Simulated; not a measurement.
# W2N: generalised stacking fault

Computed with DFT PBEsol, scalar-relativistic, plane waves, PAW. The runs took a 420 eV cutoff, a Γ-centred 16×16×3 mesh and Gaussian smearing (0.15 eV). Spin–orbit coupling is left out, which can shift energies with elements as heavy as these. No spin polarisation. Energies are free energies at this smearing, counted from the undisturbed cell; pressure is positive in compression.

Zero of the scan (relaxed at this level; with this scan's settings it stands at 0.1 GPa; it needn't be the usual structure):

```xyz
9
Lattice="-2.8025 0.0000 0.0000 -1.4012 -2.4270 0.0000 0.0000 0.0000 17.4517" Properties=species:S:1:pos:R:3 pbc="T T T"
W     0.0000    0.0000   12.8424
W     0.0000    0.0000   10.1921
W    -1.4012   -0.8090   16.0986
W    -2.8025   -1.6180    6.9359
W    -1.4012   -0.8090    1.3535
W    -2.8025   -1.6180    4.2293
N     0.0000    0.0000    2.7914
N    -1.4012   -0.8090   14.1469
N    -2.8025   -1.6180    8.8876
```

The cut lies on the cell's a–b face, a (0 0 1) plane (indices in the standard cell, whose axes needn't be the Cartesian ones shown) of area 6.80 Å², between layers 2.71 Å apart. Vector c is tilted by f times 1·a + 0·b (length 2.802 Å) with the atoms' Cartesian places fixed: one unrelaxed fault a cell. The cell is metallic on the mesh throughout.

| f | γ (mJ/m²) | shear traction, the slope of γ along the slip (GPa) |
| --- | --- | --- |
| 0.0000 | 0 | 0.0 |
| 0.1000 | -371 | -24.1 |
| 0.2000 | -1173 | -30.1 |
| 0.3000 | -1925 | -22.2 |
| 0.4000 | -2383 | -10.4 |
| 0.5000 | -2524 | 0.0 |

By symmetry 0.6000 repeats 0.4000, 0.8000 repeats 0.2000, 0.7000 repeats 0.3000, 0.9000 repeats 0.1000 in energy, with the opposite slope along the path. All sampled points lie below the start, which is a maximum or a slope along this line.

Cost: 6 runs of about 14 core-minutes in all, on Intel Xeon Platinum 8488C (Sapphire Rapids) (shared hosts).